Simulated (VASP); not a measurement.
# LaH3 (Fm-3m) in VASP: reference runs

How does LaH3 come out in PBE? The cell is run as given and disturbed.

Program: VASP 6.6.1. These are calculated values, not measurements. Logs are shortened: lines on timing, memory, paths and dates and some standing lists are left out, and cuts for length are marked.

## 1. The crystal as given

The structure is cubic, space group Fm-3m (No. 225). The conventional cell has a = 5.573 Å, b = 5.573 Å, c = 5.573 Å, α = 90.00°, β = 90.00°, γ = 90.00°. La (site symmetry m-3m) has 8 H at 2.41 Å as nearest neighbours. H (site symmetry -43m) is surrounded by 4 La at 2.41 Å and 4 H at 2.41 Å. Around H (site symmetry m-3m) lie 8 H at 2.41 Å.

The cell comes from a database or a generator and needn't be the stable form of this composition.

## 2. Single point, PBE

INCAR reads:

```
SYSTEM = LaH3
ALGO = Normal
EDIFF = 1E-7
ENCUT = 520
GGA = PE
ISIF = 2
ISMEAR = -1
LASPH = .TRUE.
LCHARG = .FALSE.
LREAL = .FALSE.
LWAVE = .FALSE.
NBANDS = 15
NELM = 60
PREC = Accurate
SIGMA = 0.05
```

KPOINTS reads:

```
k-points
0
G
  8 8 8
  0 0 0
```

POSCAR reads:

```
LaH3
1.0
    0.0000000000      2.7864794500      2.7864794500
    2.7864794500      0.0000000000      2.7864794500
    2.7864794500      2.7864794500      0.0000000000
La H
1 3
Direct
    0.0000000000      0.0000000000      0.0000000000
    0.2500000000      0.2500000000      0.2500000000
    0.7500000000      0.7500000000      0.7500000000
    0.5000000000      0.5000000000      0.5000000000
```

Potentials or basis: VASP PAW PBE potentials, release 64 (La, H).

Command:

```bash
$ cat potpaw_PBE.64/La/POTCAR potpaw_PBE.64/H/POTCAR > POTCAR
$ mpirun -np 1 vasp_std > vasp.out
```

OUTCAR:

```text
SYSTEM = LaH3
   EDIFF = 1E-7
   ENCUT = 520
   GGA = PE
   ISIF = 2
   ISMEAR = -1
   LASPH = .TRUE.
   LREAL = .FALSE.
   NELM = 60
   PREC = Accurate

 ion  position               nearest neighbor table
   1  0.000  0.000  0.000-
   2  0.250  0.250  0.250-
   3  0.750  0.750  0.750-
   4  0.500  0.500  0.500-

  LATTYP: Found a face centered cubic cell.
 ALAT       =     5.5729589000

  Lattice vectors:

 A1 = (   0.0000000000,   2.7864794500,   2.7864794500)
 A2 = (   2.7864794500,   0.0000000000,   2.7864794500)
 A3 = (   2.7864794500,   2.7864794500,   0.0000000000)

Analysis of symmetry for initial positions (statically):
=====================================================================
 Subroutine PRICEL returns:
 Original cell was already a primitive cell.

 Routine SETGRP: Setting up the symmetry group for a
 face centered cubic supercell.

 Subroutine GETGRP returns: Found 48 space group operations
 (whereof 48 operations were pure point group operations)
 out of a pool of 48 trial point group operations.

The static configuration has the point symmetry O_h .

Analysis of symmetry for dynamics (positions and initial velocities):
=====================================================================
 Subroutine PRICEL returns:
 Original cell was already a primitive cell.

 Routine SETGRP: Setting up the symmetry group for a
 face centered cubic supercell.

 Subroutine GETGRP returns: Found 48 space group operations
 (whereof 48 operations were pure point group operations)
 out of a pool of 48 trial point group operations.

The dynamic configuration has the point symmetry O_h .

 Subroutine INISYM returns: Found 48 space group operations
 (whereof 48 operations are pure point group operations),
 and found     1 'primitive' translations

----------------------------------------------------------------------------------------

                                     Primitive cell

  volume of cell :      43.2711

  direct lattice vectors                    reciprocal lattice vectors
     0.000000000  2.786479450  2.786479450    -0.179437892  0.179437892  0.179437892
     2.786479450  0.000000000  2.786479450     0.179437892 -0.179437892  0.179437892
     2.786479450  2.786479450  0.000000000     0.179437892  0.179437892 -0.179437892

  length of vectors
     3.940677029  3.940677029  3.940677029     0.310795547  0.310795547  0.310795547

  position of ions in fractional coordinates (direct lattice)
     0.000000000  0.000000000  0.000000000
     0.250000000  0.250000000  0.250000000
     0.750000000  0.750000000  0.750000000
     0.500000000  0.500000000  0.500000000

  ion indices of the primitive-cell ions
   primitive index   ion index
                 1           1
                 2           2
                 3           3
                 4           4

----------------------------------------------------------------------------------------

 KPOINTS: k-points

Automatic generation of k-mesh.
 Grid dimensions read from file:
 generate k-points for:    8    8    8

 Generating k-lattice:

  Cartesian coordinates                     Fractional coordinates (reciprocal lattice)
    -0.022429737  0.022429737  0.022429737     0.125000000  0.000000000  0.000000000
     0.022429737 -0.022429737  0.022429737     0.000000000  0.125000000  0.000000000
     0.022429737  0.022429737 -0.022429737     0.000000000  0.000000000  0.125000000

  Length of vectors
     0.038849443  0.038849443  0.038849443

  Shift w.r.t. Gamma in fractional coordinates (k-lattice)
     0.000000000  0.000000000  0.000000000

 Subroutine IBZKPT returns following result:
 ===========================================

 Found     29 irreducible k-points:

 Following reciprocal coordinates:
            Coordinates               Weight
  0.000000  0.000000  0.000000      1.000000
  0.125000  0.000000  0.000000      8.000000
  0.250000  0.000000  0.000000      8.000000
  0.375000  0.000000  0.000000      8.000000
  0.500000  0.000000  0.000000      4.000000
  0.125000  0.125000  0.000000      6.000000
[... 16 lines left out ...]
  0.500000  0.250000  0.125000     48.000000
 -0.375000  0.250000  0.125000     24.000000
 [... further k-points ...]
   k-points           NKPTS =     29   k-points in BZ     NKDIM =     29   number of bands    NBANDS=     15
   number of dos      NEDOS =    301   number of ions     NIONS =      4
   total plane-waves  NPLWV =  27000
   dimension x,y,z NGX =    30 NGY =   30 NGZ =   30
   dimension x,y,z NGXF=    60 NGYF=   60 NGZF=   60
   ions per type =               1   3
   NGX,Y,Z   is equivalent  to a cutoff of  12.66, 12.66, 12.66 a.u.
   NGXF,Y,Z  is equivalent  to a cutoff of  25.31, 25.31, 25.31 a.u.
 SYSTEM =  LaH3
   PREC   = accura    normal or accurate (medium, high low for compatibility)
   ISTART =      0    job   : 0-new  1-cont  2-samecut
   ICHARG =      2    charge: 1-file 2-atom 10-const
   ISPIN  =      1    spin polarized calculation?
   LNONCOLLINEAR =      F non collinear calculations
   LSORBIT =      F    spin-orbit coupling
   LASPH  =      T    aspherical Exc in radial PAW
   ENCUT  =  520.0 eV  38.22 Ry    6.18 a.u.   7.33  7.33  7.33*2*pi/ulx,y,z
   NELM   =     60;   NELMIN=  2; NELMDL= -5     # of ELM steps
   EDIFF  = 0.1E-06   stopping-criterion for ELM
   LREAL  =      F    real-space projection
   EDIFFG = 0.1E-05   stopping-criterion for IOM
   NSW    =      0    number of steps for IOM
   IBRION =     -1    ionic relax: 0-MD 1-quasi-New 2-CG
   NFREE  =      0    steps in history (QN), initial steepest desc. (CG)
   ISIF   =      2    stress and relaxation
   ISYM   =      2    0-nonsym 1-usesym 2-fastsym
   POTIM  = 0.5000    time-step for ionic-motion
   TEBEG  =    0.0;   TEEND  =   0.0 temperature during run
   PSTRESS=    0.0 pullay stress
   NELECT =      14.0000    total number of electrons
   NUPDOWN=      -1.0000    fix difference up-down
   EMIN   =  10.00;   EMAX   =-10.00  energy-range for DOS
   EFERMI =   0.00;   METHOD = LEGACY
   ISMEAR =    -1;   SIGMA  =   0.05  broadening in eV -4-tet -1-fermi 0-gaus
   EFERMI_NEDOS =   21; number of points for ismear=-14 and -15
   IALGO  =     38    algorithm
   IMIX   =      4    mixing-type and parameters
     AMIX     =   0.40;   BMIX     =  1.00
     AMIX_MAG =   1.60;   BMIX_MAG =  1.00
  volume/ion in A,a.u.               =      10.82        73.00
  Fermi-wavevector in a.u.,A,eV,Ry     =   1.123876  2.123817 17.185477  1.263097
  Thomas-Fermi vector in A             =   2.260545
   LORBIT       =      0    0 simple, 1 ext, 2 COOP (PROOUT), +10 PAW based schemes
   GGA     = PE    functional components
   LHFCALC =     F    Hartree Fock is set to
   AEXX    =    0.0000 exact exchange contribution
   IVDW    =     0    specifies the selected vdW correction
   LEPSILON=     F    determine dielectric tensor
   LRPA    =     F    only Hartree local field effects (RPA)
 non-spin polarized calculation
  energy-cutoff  :      520.00
  volume of cell :       43.27
 maximum number of plane-waves:      1211
 NGX is ok and might be reduce to    30
   NGX = 15   NGY = 15   NGZ = 15

 number of electron      13.9999998 magnetization

 Free energy of the ion-electron system (eV)
  ---------------------------------------------------
  ext. energy  EPLUGINS =         0.00000000
  ---------------------------------------------------
  free energy    TOTEN  =       -17.33817419 eV

  energy without entropy =      -17.33737509  energy(sigma->0) =      -17.33777464

 E-fermi :   7.8274     XC(G=0): -10.0109

 val. band max:        7.3463658393   @ k =   0.1250   0.0000   0.0000
 cond. band min:       7.9420117060   @ k =   0.5000   0.0000   0.0000
 fundamental gap:      0.5956458667
 Fermi energy:         7.8273863323

 k-point     1 :       0.0000    0.0000    0.0000
  band No.  band energies     occupation
      1     -25.6728      2.00000
      2      -8.9094      2.00000
      3      -8.9094      2.00000
      4      -8.9094      2.00000
      5      -0.2893      2.00000
      6       4.7075      2.00000
      7       8.0917      0.01008
      8       8.0917      0.01008
      9       8.0917      0.01008
     10       8.1131      0.00658
     11       8.9654      0.00000
     12       8.9654      0.00000
     13       8.9654      0.00000
     14       9.5486      0.00000
     15       9.5486      0.00000

 k-point     2 :       0.1250    0.0000    0.0000
  band No.  band energies     occupation
      1     -25.6548      2.00000
      2      -9.1023      2.00000
      3      -8.9280      2.00000
      4      -8.9280      2.00000
      5       0.0880      2.00000
      6       4.2242      2.00000
      7       7.3464      1.99987
      8       8.1938      0.00131
      9       8.1938      0.00131
     10       8.7076      0.00000
     11       8.9427      0.00000
     12       8.9427      0.00000
     13       9.4541      0.00000
     14       9.5499      0.00000
     15       9.5504      0.00000
[... 365 lines left out ...]
      3      -9.3075      2.00000
      4      -9.0907      2.00000
      5       2.3251      2.00000
      6       3.1555      2.00000
      7       4.3053      2.00000
      8       8.5230      0.00000
      9       8.8929      0.00000
     10       9.0541      0.00000
     11       9.1734      0.00000
     12       9.3790      0.00000
     13       9.3859      0.00000
     14       9.4805      0.00000
     15       9.8954      0.00000

 k-point    24 :      -0.3750    0.2500    0.1250
  band No.  band energies     occupation
      1     -25.5269      2.00000
      2      -9.8953      2.00000
      3      -9.3544      2.00000
      4      -9.1201      2.00000
      5       2.4757      2.00000
      6       3.3230      2.00000
      7       4.0955      2.00000
      8       8.4266      0.00001
      9       8.9056      0.00000
     10       9.0530      0.00000
     11       9.1593      0.00000
     12       9.4005      0.00000
     13       9.4255      0.00000
     14       9.4292      0.00000
     15       9.8265      0.00000

 [... further k-points ...]

------------------------ aborting loop because EDIFF is reached ----------------------------------------

  FORCE on cell =-STRESS in cart. coord.  units (eV):
  Direction    XX          YY          ZZ          XY          YZ          ZX
  --------------------------------------------------------------------------------------
  -------------------------------------------------------------------------------------
  Total       -0.1139735     -0.1139735     -0.1139735     -0.0000000     -0.0000000      0.0000000
  in kB       -4.2200425     -4.2200425     -4.2200425     -0.0000000     -0.0000000      0.0000000
  external PRESSURE =      -4.2200425 kB  Pullay stress =       0.0000000 kB

 VOLUME and BASIS-vectors are now :
 -----------------------------------------------------------------------------
  energy-cutoff  :      520.00
  volume of cell :       43.27
      direct lattice vectors                 reciprocal lattice vectors
     0.000000000  2.786479450  2.786479450    -0.179437892  0.179437892  0.179437892
     2.786479450  0.000000000  2.786479450     0.179437892 -0.179437892  0.179437892
     2.786479450  2.786479450  0.000000000     0.179437892  0.179437892 -0.179437892

 POSITION                                       TOTAL-FORCE (eV/Angst)
 -----------------------------------------------------------------------------------
      0.00000      0.00000      0.00000        -0.000000      0.000000      0.000000
      1.39324      1.39324      1.39324        -0.000000     -0.000000     -0.000000
      4.17972      4.17972      4.17972         0.000000      0.000000      0.000000
      2.78648      2.78648      2.78648         0.000000      0.000000      0.000000
 -----------------------------------------------------------------------------------
    total drift:                                0.000000     -0.000000     -0.000000

  FREE ENERGIE OF THE ION-ELECTRON SYSTEM (eV)
  ---------------------------------------------------
  free  energy   TOTEN  =       -17.3381741927 eV

  energy  without entropy=      -17.3373750900  energy(sigma->0) =      -17.33777464
```

Run time: 50 s. Hardware: 1 thread of AMD EPYC 7R43 (Zen 3), shared host; peak memory 0.15 GiB.

What came out:

```
Free energy            : -17.3382 eV
Pressure               : -0.4 GPa
Band gap on the k mesh : none (metal or under the smearing width)
```

## 3. Single point, PBE (atoms moved at random, drawn with an rms of 0.05 Å)

INCAR reads:

```
PREC = Accurate
ENCUT = 520
EDIFF = 1E-7
ISMEAR = -1
SIGMA = 0.05
LREAL = False
LASPH = True
NELM = 100
ALGO = Normal
ISIF = 2
LWAVE = False
LCHARG = False
GGA = PE
NBANDS = 15
```

KPOINTS reads:

```
Automatic mesh
0
Gamma
  8 8 8
```

POSCAR reads:

```
LaH3
1.0
    0.0000000000      2.7864794500      2.7864794500
    2.7864794500      0.0000000000      2.7864794500
    2.7864794500      2.7864794500      0.0000000000
La H
1 3
Direct
   -0.0046120000      0.0027030000      0.0057380000
    0.2330900000      0.2629300000      0.2447280000
    0.7385350000      0.7649600000      0.7541310000
    0.5057970000      0.5024360000      0.5008030000
```

Potentials or basis: VASP PAW PBE potentials, release 64 (La, H).

Command:

```bash
$ cat potpaw_PBE.64/La/POTCAR potpaw_PBE.64/H/POTCAR > POTCAR
$ mpirun -np 1 vasp_std > vasp.out
```

Wall time 6.1 min (1 thread of AMD EPYC 7R43 (Zen 3), shared host); peak memory 0.3 GiB.

It converged, with:

```
Free energy            : -17.3283 eV
Pressure               : -0.4 GPa
Largest force          : 0.200 eV/Å
Band gap on the k mesh : none (metal or under the smearing width)
```

Forces on the atoms (eV/Å):
```
La   0.059 -0.179 -0.010
H    0.001  0.195  0.044
H   -0.095  0.065 -0.019
H    0.035 -0.081 -0.015
```

Stress tensor (GPa, compression positive):
```
-0.35  0.09  0.21
 0.09 -0.39  0.15
 0.21  0.15 -0.33
```

Levels at points of the mesh, in eV from the Fermi level:
```
           k point  band 4  band 5  band 6  band 7  band 8  band 9  band 10  band 11
(0.00, 0.00, 0.00)  -16.73   -8.12   -3.13    0.16    0.27    0.27     0.39     1.14
(0.50, 0.00, 0.00)  -16.86   -6.14   -4.14   -2.30    0.11    0.12     1.22     1.22
(0.00, 0.50, 0.00)  -16.86   -6.13   -4.16   -2.29    0.11    0.12     1.22     1.22
(0.00, 0.00, 0.50)  -16.86   -6.15   -4.15   -2.31    0.11    0.12     1.22     1.22
(0.50, 0.50, 0.50)  -16.86   -6.08   -4.19   -2.23    0.12    0.13     1.22     1.22
(0.50, 0.50, 0.00)  -17.08   -5.71   -5.50   -3.24    1.21    1.21     1.33     1.53
(0.00, 0.50, 0.50)  -17.08   -5.71   -5.50   -3.24    1.21    1.21     1.33     1.53
(0.50, 0.00, 0.50)  -17.08   -5.73   -5.50   -3.23    1.21    1.21     1.33     1.53
```

The run has no spin-orbit coupling, so splittings on La are missing.
